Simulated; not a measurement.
# Formation energy of CsO

Computed with an electronic-structure code (plane waves, PAW, 420 eV cutoff): PBE, scalar-relativistic, no spin polarisation, 10×10×10 k-mesh, Gaussian smearing of 0.05 eV; PAW files: the program's generated set soft_2.

The chain of runs began from a cell as deposited in COD, expanded in volume.

The structure is orthorhombic, space group Immm (No. 71). The conventional cell has a = 4.378 Å, b = 6.587 Å, c = 7.643 Å, α = 90.00°, β = 90.00°, γ = 90.00°. Cs (site symmetry mm2) has 6 O at 2.97 to 3.21 Å as nearest neighbours. O (site symmetry m2m) is surrounded by 1 O at 1.51 Å. (Shells end 15 % past the nearest neighbour.)

The elements were computed in their standard states (gases as isolated molecules) with the same datasets, cutoff and functional. Absolute energies hang on the potentials; compare differences alone.

Energy of the relaxed cell (4 atoms, smearing extrapolated to zero): -12475.470 eV. Elements, in eV/atom: Cs -5670.759, O -564.968.

Task: What is the formation energy?

Result: [-12475.470 − (2 × -5670.759 + 2 × -564.968)] / 4 = -1.00 eV/atom, or -97 kJ per mole of atoms.

The value is for 0 K, without zero-point energy and without any correction for the binding of gas molecules. Uncorrected semilocal values for oxides, chalcogenides and halides often miss by tenths of an eV an atom. A negative value shows stability against the elements alone, not against other compounds or structures.

No spin–orbit coupling, a notable omission for heavy elements. The relaxed cell is 5 % larger in volume than the cell of this structure in the Crystallography Open Database (26.11 Å³/atom, 1963).

Time and hardware: the PBE single point behind this (4 atoms in its input) took 60 s of wall time on 2 threads of Arm Neoverse V2, with a peak memory of 1.1 GiB. Command: `dft run input.yaml --threads 2 --pin off --max-ram 2662MiB --backend cpu --events-out ev --progress --plain --runs-dir out`. The host was shared, and the program was a development build.
